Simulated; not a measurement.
# Hf (Im-3m): further runs

One crystal, Hf, is run at these levels: PBEsol; tasks: single point, equation of state.

All numbers are computed with an electronic-structure code; they aren't measurements. Logs are shortened: lines on timing, memory, paths and dates and some standing lists are left out, and cuts for length are marked.

### Step 1. Starting point

It takes space group Im-3m (No. 229, cubic). The conventional cell has a = 3.610 Å, b = 3.610 Å, c = 3.610 Å, α = 90.00°, β = 90.00°, γ = 90.00°. Hf (site symmetry m-3m) is surrounded by 8 Hf at 3.13 Å.

This isn't the form of Hf at room conditions, which is hcp.

### Step 2. Single point, PBEsol, 22.11 Å³/atom (volume scaled by 0.94)

File input.yaml:

```yaml
crystal:
  lattice:
    - [-1.7681529262, 1.7681529262, 1.7681529262]
    - [1.7681529262, -1.7681529262, 1.7681529262]
    - [1.7681529262, 1.7681529262, -1.7681529262]
  atoms:
    - { symbol: Hf, position: [0.0, 0.0, 0.0] }
hamiltonian:
  xc: pbesol
  pseudopotentials: { kind: paw }
kpoints:
  mp_grid: { grid: [10, 10, 10] }
scf:
  occupations: { method: fermi_dirac, width: 0.05 }
output:
  forces: true
  stress: true
  eigenvalues: true
```

Potentials or basis: built-in PAW.

Launch:

```
$ dft run input.yaml --threads 2 --pin off --max-ram 5632MiB --backend cpu --events-out ev --progress --plain --runs-dir out
```

The program printed:

```text
Warning: RAYON_NUM_THREADS=2 ignored (pool sized by the plan → 2); use --threads N
Engine: dft, x86_64-unknown-linux-gnu
Pseudopotentials: kind: paw
Pseudopotential: Hf, paw, valence charge 26, recommended cutoff 420 eV (normal), Hf.paw
Functional definition: PBEsol
  exchange = pbesol_x
  correlation = pbesol_c
Crystal: 1 atoms, lattice volume = 22.112 Å³
Basis set: ecut = 420 eV, 429 PW (Γ), exchange–correlation on 48×48×48 points (8 copies of the dense FFT grid, shifted against one another)
Bands: 17, of which v1, the nominal top of the filled ones, is band 13 counted from 1 (12 counted from 0)
Symmetry: 48 space group operations
Space group: Im-3m (ITA 229), of the structure as read, at distance tolerance 2.8e-5 Å
k-points: 47 of 1000
Non-local potential: Hf, projectors of the file, l = 0: 3, l = 1: 2, l = 2: 2, l = 3: 3
PAW form: soft (Blöchl's): semilocal exchange-correlation on the pseudo side does not see the compensation charge
PAW frozen core: Hf, regenerated for the run's functional, and the local potential with it (the file was generated under x = pbe(κ = 0.804, μ = 0.2195149727645171), c = pbe(β = 0.06672455060314922))
PAW one-centre angular grid: Hf, 590 points (default); XC on 64 Gauss nodes
Initial density: superposition of atomic densities (neutral atoms: chi_scale 0, normalization atom), corrected by the library's trained network
Initial wavefunctions: pseudopotential atomic-orbital guess
Functional: x = pbesol(κ = 0.804, μ = 0.12345679012345678), c = pbesol(β = 0.046)
SCF iter   1: F=—  HF=-15597.858395 eV  |F-HF|=—  |Δ(HF+E_count)|=         —  Δρ=3.32e-3  dr2=1.38e-3  ethr=1.77e-3  ⟨swp⟩=5.0  Hψ=3403  notcnv=0
preconditioner: auto → Kerker (q_TF=auto, 2.803 Å⁻¹)  [metal: Δε(μ)=0.043 eV  Ē_g=18.438 eV  σ=0.050 eV  W_gap=0.21  n_scr=12 (ndim 8)  ℏωp=38.7 eV  f_vac=0.000  D(μ)=1.59/eV (n_scr^D=18)]
SCF iter   2: F=—  HF=-15597.858212 eV  |F-HF|=—  |Δ(HF+E_count)|=   1.83e-4  Δρ=1.94e-3  dr2=5.10e-4  ethr=5.29e-6  ⟨swp⟩=2.6  Hψ=1720  notcnv=0
SCF iter   3: F=—  HF=-15597.858239 eV  |F-HF|=—  |Δ(HF+E_count)|=   2.64e-5  Δρ=7.09e-4  dr2=7.14e-5  ethr=1.96e-6  ⟨swp⟩=2.0  Hψ=1127  notcnv=0
SCF iter   4: F=—  HF=-15597.858177 eV  |F-HF|=—  |Δ(HF+E_count)|=   6.22e-5  Δρ=2.13e-4  dr2=6.73e-6  ethr=2.75e-7  ⟨swp⟩=2.1  Hψ=1397  notcnv=0  defer=1
SCF iter   5: F=—  HF=-15597.858179 eV  |F-HF|=—  |Δ(HF+E_count)|=   2.30e-6  Δρ=2.80e-5  dr2=1.81e-7  ethr=2.59e-8  ⟨swp⟩=2.0  Hψ=1181  notcnv=0
SCF iter   6: F=—  HF=-15597.858178 eV  |F-HF|=—  |Δ(HF+E_count)|=   3.74e-7  Δρ=6.73e-6  dr2=6.22e-9  ethr=3.85e-10  ⟨swp⟩=5.6  Hψ=3613  notcnv=0
SCF iter   7: F=-15597.858178 eV  HF=-15597.858178 eV  |F-HF|=1.28e-8  |Δ(HF+E_count)|=   7.74e-9  Δρ=1.79e-6  dr2=4.66e-10  ethr=2.39e-11  ⟨swp⟩=4.3  Hψ=2766  notcnv=0
SCF 1 converged in 7 iterations: F = -15597.858178 eV  dr2 = 4.66e-10
SCF converged after 7 iterations
Free energy (F): -15597.858178 eV
Harris-Foulkes:  -15597.858178 eV  (|F-HF|=1.28e-8)
Internal energy: -15597.844725 eV  (E = F + TS)
E sigma→0 (E₀):  -15597.851452 eV
Entropy (-TS):   -0.013454 eV (-13.454 meV/atom)
Fermi energy:    19.659775 eV
--- Per-component energies (eV) ---
  E_band       = 40.555675
  E_kinetic    = 425.039445
  E_local      = -5044.401805  (includes V_loc(G=0)·N_el)
  E_nonlocal   = -1238.813979
  E_hartree    = 2372.769792
  E_xc         = -297.711955
  E_vxc        = -265.936320  (∫ρ·V_xc dr)
  E_paw        = -6807.236072  (= ΣΔE_a)
  E_vpaw       = 1419.130270  (= ΣTr[D̂ρ^β])
  E_aug_tail   = -0.000001  (compensation charges beyond the density's cutoff)
  E_ewald      = -5008.741241
  E_core_change = 1.251092  (= ΣΔE_core)
  E_smearing   = -0.013454  (= −TS)
  E_closure    = -0.000000  (closes the sum)
  Σ components = -15597.858178   (vs F -15597.858178, Δ=0.00e0)
--- Forces (eV/Å), atoms counted from 1 ---
  atom   1  Hf     0.00000000     0.00000000     0.00000000
  max |Σ_I F_I| component: 1.61e-30 eV/Å
--- Stress (GPa, compression-positive) ---
       -3.757021       0.000000       0.000000
        0.000000      -3.757021      -0.000000
        0.000000      -0.000000      -3.757021
  P = ⅓ Tr σ = -3.7570 GPa (-37.570 kbar)
--- Band table (eV; the first three rows and the last of 47) ---
  k-point 0: bands = ["-41.8273", "-10.0835", "-10.0835", "-10.0835", "8.2038", "8.2038", "8.2038", "8.2793", "8.2793", "8.2793", "8.3110", "12.5813", "21.1584", "21.1584", "21.1584", "23.9870", "23.9870"]
  k-point 1: bands = ["-41.8205", "-10.1710", "-10.1108", "-10.0839", "8.2061", "8.2090", "8.2091", "8.2743", "8.2773", "8.2775", "8.3044", "12.9521", "20.9059", "21.0452", "21.5311", "23.6252", "23.9887"]
  k-point 2: bands = ["-41.8026", "-10.3939", "-10.1816", "-10.0850", "8.2111", "8.2230", "8.2233", "8.2624", "8.2661", "8.2740", "8.2943", "13.9578", "20.3211", "20.5301", "22.6124", "23.3752", "24.0565"]
  k-point 46: bands = ["-41.7011", "-10.6842", "-10.6842", "-10.6842", "8.1864", "8.2368", "8.2368", "8.2368", "8.2885", "8.2885", "8.2885", "17.0280", "17.0280", "26.5079", "26.5079", "26.5079", "26.9665"]
```

It took 2.9 s on 2 threads of Intel Xeon at 2.50GHz (Skylake/Cascade Lake), shared host; peak memory 0.31 GiB.

What came out:

* Free energy: -15597.8582 eV
* Pressure: -3.8 GPa
* Band gap on the k mesh: none (metal or under the smearing width)

Caveat: the PAW data sets come from PBE, with cores solved anew for the run's functional, which leaves a small shift of forces and pressure.

### Step 3. Single point, PBEsol, 22.58 Å³/atom (volume scaled by 0.96)

Changes to input.yaml since step 2:

```diff
@@ -2,5 +2,5 @@
   lattice:
-    - [-1.7681529262, 1.7681529262, 1.7681529262]
-    - [1.7681529262, -1.7681529262, 1.7681529262]
-    - [1.7681529262, 1.7681529262, -1.7681529262]
+    - [-1.7806051177, 1.7806051177, 1.7806051177]
+    - [1.7806051177, -1.7806051177, 1.7806051177]
+    - [1.7806051177, 1.7806051177, -1.7806051177]
   atoms:
```

Potentials or basis: built-in PAW.

Launch:

```
$ dft run input.yaml --threads 2 --pin off --max-ram 5632MiB --backend cpu --events-out ev --progress --plain --runs-dir out
```

Wall time 3 s (2 threads of Intel Xeon at 2.50GHz (Skylake/Cascade Lake), shared host); peak memory 0.32 GiB.

Results (log left out):

| Item | Value |
| --- | --- |
| Free energy | -15597.8443 eV |
| Pressure | -5.7 GPa |
| Band gap on the k mesh | none (metal or under the smearing width) |

Caveat: the PAW data sets come from PBE, with cores solved anew for the run's functional, which leaves a small shift of forces and pressure.

### Step 4. Single point, PBEsol, 23.05 Å³/atom (volume scaled by 0.98)

Changes to input.yaml since step 3:

```diff
@@ -2,5 +2,5 @@
   lattice:
-    - [-1.7806051177, 1.7806051177, 1.7806051177]
-    - [1.7806051177, -1.7806051177, 1.7806051177]
-    - [1.7806051177, 1.7806051177, -1.7806051177]
+    - [-1.792885541, 1.792885541, 1.792885541]
+    - [1.792885541, -1.792885541, 1.792885541]
+    - [1.792885541, 1.792885541, -1.792885541]
   atoms:
```

Launch:

```
$ dft run input.yaml --threads 2 --pin off --max-ram 5632MiB --backend cpu --events-out ev --progress --plain --runs-dir out
```

It took 2.9 s on 2 threads of Intel Xeon at 2.50GHz (Skylake/Cascade Lake), shared host; peak memory 0.31 GiB.

The run converged. Its results:

```
Free energy            : -15597.8250 eV
Pressure               : -7.4 GPa
Band gap on the k mesh : none (metal or under the smearing width)
```

Caveat: the PAW data sets come from PBE, with cores solved anew for the run's functional, which leaves a small shift of forces and pressure.

### Step 5. Single point, PBEsol, 23.52 Å³/atom

Changes to input.yaml since step 4:

```diff
@@ -2,5 +2,5 @@
   lattice:
-    - [-1.792885541, 1.792885541, 1.792885541]
-    - [1.792885541, -1.792885541, 1.792885541]
-    - [1.792885541, 1.792885541, -1.792885541]
+    - [-1.805, 1.805, 1.805]
+    - [1.805, -1.805, 1.805]
+    - [1.805, 1.805, -1.805]
   atoms:
```

Launch:

```
$ dft run input.yaml --threads 2 --pin off --max-ram 5632MiB --backend cpu --events-out ev --progress --plain --runs-dir out
```

It took 2.7 s on 2 threads of Intel Xeon at 2.50GHz (Skylake/Cascade Lake), shared host; peak memory 0.31 GiB.

Results (log left out):

* Free energy: -15597.8008 eV
* Pressure: -9.0 GPa
* Band gap on the k mesh: none (metal or under the smearing width)

Caveat: the PAW data sets come from PBE, with cores solved anew for the run's functional, which leaves a small shift of forces and pressure.

### Step 6. Single point, PBEsol, 23.99 Å³/atom (volume scaled by 1.02)

Changes to input.yaml since step 5:

```diff
@@ -2,5 +2,5 @@
   lattice:
-    - [-1.805, 1.805, 1.805]
-    - [1.805, -1.805, 1.805]
-    - [1.805, 1.805, -1.805]
+    - [-1.8169539908, 1.8169539908, 1.8169539908]
+    - [1.8169539908, -1.8169539908, 1.8169539908]
+    - [1.8169539908, 1.8169539908, -1.8169539908]
   atoms:
@@ -18 +18,5 @@
   eigenvalues: true
+  write_density: true
+  write_potential: true
+  elf: true
+  volumetric_format: npy
```

Potentials or basis: built-in PAW.

Launch:

```
$ dft run input.yaml --threads 2 --pin off --max-ram 5632MiB --backend cpu --events-out ev --progress --plain --runs-dir out
```

Wall time 2.9 s (2 threads of Intel Xeon at 2.50GHz (Skylake/Cascade Lake), shared host); peak memory 0.32 GiB.

Results (log left out):

```yaml
Free_energy: -15597.7722 eV
Pressure: -10.4 GPa
Band_gap_on_the_k_mesh: none (metal or under the smearing width)
```

Caveat: the PAW data sets come from PBE, with cores solved anew for the run's functional, which leaves a small shift of forces and pressure.

### Step 7. Single point, PBEsol, 24.46 Å³/atom (volume scaled by 1.04)

Changes to input.yaml since step 6:

```diff
@@ -2,5 +2,5 @@
   lattice:
-    - [-1.8169539908, 1.8169539908, 1.8169539908]
-    - [1.8169539908, -1.8169539908, 1.8169539908]
-    - [1.8169539908, 1.8169539908, -1.8169539908]
+    - [-1.8287527239, 1.8287527239, 1.8287527239]
+    - [1.8287527239, -1.8287527239, 1.8287527239]
+    - [1.8287527239, 1.8287527239, -1.8287527239]
   atoms:
```

Launch:

```
$ dft run input.yaml --threads 2 --pin off --max-ram 5632MiB --backend cpu --events-out ev --progress --plain --runs-dir out
```

It took 2.7 s on 2 threads of Intel Xeon at 2.50GHz (Skylake/Cascade Lake), shared host; peak memory 0.32 GiB.

Results (log left out):

```yaml
Free_energy: -15597.7396 eV
Pressure: -11.7 GPa
Band_gap_on_the_k_mesh: none (metal or under the smearing width)
```

Caveat: the PAW data sets come from PBE, with cores solved anew for the run's functional, which leaves a small shift of forces and pressure.

### Step 8. Single point, PBEsol, 24.93 Å³/atom (volume scaled by 1.06)

File input.yaml:

```yaml
crystal:
  lattice:
    - [-1.8404011445, 1.8404011445, 1.8404011445]
    - [1.8404011445, -1.8404011445, 1.8404011445]
    - [1.8404011445, 1.8404011445, -1.8404011445]
  atoms:
    - { symbol: Hf, position: [0.0, 0.0, 0.0] }
hamiltonian:
  xc: pbesol
  pseudopotentials: { kind: paw }
kpoints:
  mp_grid: { grid: [10, 10, 10] }
scf:
  occupations: { method: fermi_dirac, width: 0.05 }
output:
  forces: true
  stress: true
  eigenvalues: true
```

Launch:

```
$ dft run input.yaml --threads 2 --pin off --max-ram 5632MiB --backend cpu --events-out ev --progress --plain --runs-dir out
```

Run time: 2.2 s. Hardware: 2 threads of Intel Xeon at 2.50GHz (Skylake/Cascade Lake), shared host; peak memory 0.32 GiB.

Results (log left out):

- Free energy: -15597.7034 eV
- Pressure: -12.9 GPa
- Band gap on the k mesh: none (metal or under the smearing width)

Caveat: the PAW data sets come from PBE, with cores solved anew for the run's functional, which leaves a small shift of forces and pressure.

### Step 9. Equation of state, PBEsol

Potentials or basis: built-in PAW.

No new run: the results of the series are fitted here.

What came out:

```
Equilibrium volume : 21.32 Å³/atom (rough: see the caveat)
Bulk modulus       : 109 GPa (rough)
```

Energy against volume, from the lowest point:
| volume (Å³/atom) | energy (meV/atom) |
| --- | --- |
| 22.112 | 0.00 |
| 22.582 | 13.89 |
| 23.052 | 33.17 |
| 23.523 | 57.33 |
| 23.993 | 85.94 |
| 24.464 | 118.54 |
| 24.934 | 154.77 |

Caveat: the minimum lies near or beyond the end of the volumes run. Spin-orbit coupling is left out, which matters for the levels of Hf.
